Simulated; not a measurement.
A run of the program is set up as follows.

input.yaml

```yaml
crystal:
  lattice:
    - [2.97, 0.0, 0.0]
    - [-1.485, 2.5720954492, 0.0]
    - [0.0, 0.0, 3.07]
  atoms:
    - { symbol: Cr, position: [0.0, 0.0, 0.0], spin: 3.0 }
    - { symbol: B, position: [0.6666666667, 0.3333333333, 0.5] }
    - { symbol: B, position: [0.3333333333, 0.6666666667, 0.5] }
hamiltonian:
  xc: pbesol
  pseudopotentials: { kind: paw }
  hubbard: { sites: [{ species: Cr, l: d, u_eff: 8.0 }] }
magnetization:
  spin_polarized: true
kpoints:
  mp_grid: { grid: [10, 10, 9] }
scf:
  occupations: { method: fermi_dirac, width: 0.05 }
  n_extra_bands: 7
output:
  forces: true
  stress: true
  eigenvalues: true
  dos: { projected: true, de: 0.05, nscf_kmesh: { grid: [15, 15, 14] } }
```

Potentials or basis: built-in PAW.

Command:

```bash
$ dft run input.yaml --threads 2 --pin off --max-ram 5632MiB --backend cpu --events-out ev --progress --plain --runs-dir out
```

Predict the band gap on the k mesh.

none (metal or under the smearing width).

What does it give for the net moment?

3.25 μB per cell.

What does it give for the site moments?

Cr +3.24; B -0.13 μB.

Stress tensor (GPa, compression positive):
```
30.19  0.00  0.00
 0.00 30.19  0.00
 0.00  0.00 48.33
```

Caveat: the magnetic or orbital state may not be the lowest; the pressure on the cell as given is tens of GPa; a cell with one magnetic atom can't hold antiferromagnetic order, which such compounds often take; the PAW data sets come from PBE, with cores solved anew for the run's functional, which leaves a small shift of forces and pressure; the U is typed as a test and isn't derived for this compound. The state reached can hang on the start; a lower one may exist.

Run time: the run behind this (3 atoms in its input) took 70 s on 2 threads of Arm Neoverse V2, with a peak memory of 0.6 GiB. The host was shared, and the program was a development build.
